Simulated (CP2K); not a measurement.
# TiAs (P6_3/mmc) in CP2K: notebook, part 2 of 2

CP2K 2026.2. Earlier steps stand in the parts before.

### 3 Single point, PBEsol (strain_c = -0.02)

tias_scf.inp

```
&GLOBAL
  PROJECT tias_scf
  RUN_TYPE ENERGY_FORCE
  PRINT_LEVEL LOW
&END GLOBAL
&FORCE_EVAL
  METHOD QS
  STRESS_TENSOR ANALYTICAL
  &DFT
    BASIS_SET_FILE_NAME BASIS_MOLOPT_UZH
    POTENTIAL_FILE_NAME POTENTIAL_UZH
    &MGRID
      CUTOFF 450
      REL_CUTOFF 60
      NGRIDS 5
    &END MGRID
    &QS
      METHOD GPW
      EPS_DEFAULT 1.0E-10
    &END QS
    &KPOINTS
      SCHEME MONKHORST-PACK 8 8 5
      GAMMA_CENTERED T
      SYMMETRY T
      SYMMETRY_BACKEND SPGLIB
    &END KPOINTS
    &SCF
      SCF_GUESS ATOMIC
      EPS_SCF 1.0E-6
      MAX_SCF 100
      ADDED_MOS 20
      CHOLESKY OFF
      EPS_EIGVAL 1.0E-7
      &DIAGONALIZATION ON
        ALGORITHM STANDARD
      &END DIAGONALIZATION
      &MIXING ON
        METHOD BROYDEN_MIXING
        ALPHA 0.4
        BETA 1.5
        NBUFFER 8
      &END MIXING
      &SMEAR ON
        METHOD FERMI_DIRAC
        ELECTRONIC_TEMPERATURE [K] 580.226
      &END SMEAR
    &END SCF
    &XC
      &XC_FUNCTIONAL
        &GGA_X_PBE_SOL
        &END GGA_X_PBE_SOL
        &GGA_C_PBE_SOL
        &END GGA_C_PBE_SOL
      &END XC_FUNCTIONAL
    &END XC
    &PRINT
      &KPOINTS ON
      &END KPOINTS
      &MULLIKEN ON
      &END MULLIKEN
      &MO ON
        ENERGIES T
        OCCUPATION_NUMBERS T
        &EACH
          QS_SCF 0
        &END EACH
        ADD_LAST NUMERIC
      &END MO
    &END PRINT
  &END DFT
  &SUBSYS
    &CELL
      A 3.6801875022 0.0000000000 0.0000000000
      B -1.8400937511 3.1871358676 0.0000000000
      C 0.0000000000 0.0000000000 5.9031936992
      PERIODIC XYZ
    &END CELL
    &COORD
      SCALED
      As  0.3333333333 0.6666666667 0.2500000000
      As  0.6666666667 0.3333333333 0.7500000000
      Ti  0.0000000000 0.0000000000 0.0000000000
      Ti  0.0000000000 0.0000000000 0.5000000000
    &END COORD
    &KIND As
      BASIS_SET TZVP-MOLOPT-PBE-GTH-q5
      POTENTIAL GTH-PBE-q5
    &END KIND
    &KIND Ti
      BASIS_SET TZVP-MOLOPT-PBE-GTH-q12
      POTENTIAL GTH-PBE-q12
    &END KIND
    &PRINT
      &ATOMIC_COORDINATES ON
      &END ATOMIC_COORDINATES
      &CELL ON
      &END CELL
    &END PRINT
  &END SUBSYS
  &PRINT
    &FORCES ON
    &END FORCES
    &STRESS_TENSOR ON
    &END STRESS_TENSOR
  &END PRINT
&END FORCE_EVAL
```

Potentials or basis: POTENTIAL_UZH As GTH-PBE-q5, Ti GTH-PBE-q12; TZVP-MOLOPT-PBE-GTH basis.

Started as:

```
$ OMP_NUM_THREADS=1 mpirun -n 4 cp2k.psmp -i tias_scf.inp -o tias_scf.out
```

The run converged. Its results:

```yaml
Free_energy: -3501.2021 eV
Pressure: 1.4 GPa
Band_gap_on_the_k_mesh: none (metal or under the smearing width)
Mulliken_charges: As +0.08; Ti -0.08 e
```

Stress tensor (GPa, compression positive):
```
0.24 0.00 0.00
0.00 0.24 0.00
0.00 0.00 3.78
```

Caveat: Mulliken charges move with the basis; the potentials were made for another functional, which shifts forces and pressure; the basis of atomic orbitals isn't converged, which shifts pressures, moduli and gaps.

### 4 Single point, PBEsol (strain_c = 0.02)

tias_scf.inp: that of step 3 with these lines changed.

```diff
@@ -74,3 +74,3 @@
       B -1.8400937511 3.1871358676 0.0000000000
-      C 0.0000000000 0.0000000000 5.9031936992
+      C 0.0000000000 0.0000000000 6.1441403808
       PERIODIC XYZ
```

Started as:

```
$ OMP_NUM_THREADS=1 mpirun -n 4 cp2k.psmp -i tias_scf.inp -o tias_scf.out
```

Hardware: 4 MPI ranks of Arm Neoverse V1, shared host.

The run converged. Its results:

```
Free energy            : -3501.1977 eV
Pressure               : -4.0 GPa
Band gap on the k mesh : none (metal or under the smearing width)
Mulliken charges       : As +0.06; Ti -0.06 e
```

Caveat: Mulliken charges move with the basis; the potentials were made for another functional, which shifts forces and pressure; the basis of atomic orbitals isn't converged, which shifts pressures, moduli and gaps.

### 5 Single point, PBEsol (strain_c = -0.04)

tias_scf.inp: that of step 4 with these lines changed.

```diff
@@ -74,3 +74,3 @@
       B -1.8400937511 3.1871358676 0.0000000000
-      C 0.0000000000 0.0000000000 6.1441403808
+      C 0.0000000000 0.0000000000 5.7827203584
       PERIODIC XYZ
```

Started as:

```
$ OMP_NUM_THREADS=1 mpirun -n 4 cp2k.psmp -i tias_scf.inp -o tias_scf.out
```

Results (log left out):

```
Free energy            : -3501.1492 eV
Pressure               : 4.6 GPa
Band gap on the k mesh : none (metal or under the smearing width)
Mulliken charges       : As +0.09; Ti -0.09 e
```

Stress tensor (GPa, compression positive):
```
2.80 0.00 0.00
0.00 2.80 0.00
0.00 0.00 8.30
```

Caveat: Mulliken charges move with the basis; the potentials were made for another functional, which shifts forces and pressure; the basis of atomic orbitals isn't converged, which shifts pressures, moduli and gaps.

### 6 Single point, PBEsol (strain_c = 0.04)

tias_scf.inp: that of step 5 with these lines changed.

```diff
@@ -74,3 +74,3 @@
       B -1.8400937511 3.1871358676 0.0000000000
-      C 0.0000000000 0.0000000000 5.7827203584
+      C 0.0000000000 0.0000000000 6.2646137216
       PERIODIC XYZ
```

Potentials or basis: POTENTIAL_UZH As GTH-PBE-q5, Ti GTH-PBE-q12; TZVP-MOLOPT-PBE-GTH basis.

Started as:

```
$ OMP_NUM_THREADS=1 mpirun -n 4 cp2k.psmp -i tias_scf.inp -o tias_scf.out
```

Results (log left out):

```
Free energy            : -3501.1466 eV
Pressure               : -6.4 GPa
Band gap on the k mesh : none (metal or under the smearing width)
Mulliken charges       : As +0.05; Ti -0.05 e
```

Stress tensor (GPa, compression positive):
```
-5.80  0.00  0.00
 0.00 -5.80  0.00
 0.00  0.00 -7.46
```

Caveat: Mulliken charges move with the basis; the potentials were made for another functional, which shifts forces and pressure; the basis of atomic orbitals isn't converged, which shifts pressures, moduli and gaps.

### 7 Single point, PBEsol (strain_c = 0.06)

tias_scf.inp: that of step 6 with these lines changed.

```diff
@@ -74,3 +74,3 @@
       B -1.8400937511 3.1871358676 0.0000000000
-      C 0.0000000000 0.0000000000 6.2646137216
+      C 0.0000000000 0.0000000000 6.3850870624
       PERIODIC XYZ
```

Started as:

```
$ OMP_NUM_THREADS=1 mpirun -n 4 cp2k.psmp -i tias_scf.inp -o tias_scf.out
```

Results (log left out):

| Property | Result |
| --- | --- |
| Free energy | -3501.0668 eV |
| Pressure | -8.4 GPa |
| Band gap on the k mesh | none (metal or under the smearing width) |
| Mulliken charges | As +0.05; Ti -0.05 e |

Stress tensor (GPa, compression positive):
```
 -7.36   0.00   0.00
  0.00  -7.36   0.00
  0.00   0.00 -10.53
```

Caveat: Mulliken charges move with the basis; the potentials were made for another functional, which shifts forces and pressure; the basis of atomic orbitals isn't converged, which shifts pressures, moduli and gaps.

### 8 The runs side by side

```tsv
cell	gap on the mesh (eV)	pressure (GPa)
strain_c = 0	none	-1.5
strain_c = -0.02	none	1.4
strain_c = 0.02	none	-4.0
strain_c = -0.04	none	4.6
strain_c = 0.04	none	-6.4
strain_c = 0.06	none	-8.4
```

Alike in all rows: task single point; level PBEsol; potentials or basis POTENTIAL_UZH As GTH-PBE-q5, Ti GTH-PBE-q12; TZVP-MOLOPT-PBE-GTH basis; no spin polarisation; k mesh 8 × 8 × 5; smearing fermi-dirac 0.05 eV.

Caveats: the potentials were made for another functional, which shifts forces and pressure; the basis of atomic orbitals isn't converged, which shifts pressures, moduli and gaps.

Total energies depend on the potentials used, so only differences within one code and one set of settings carry meaning.
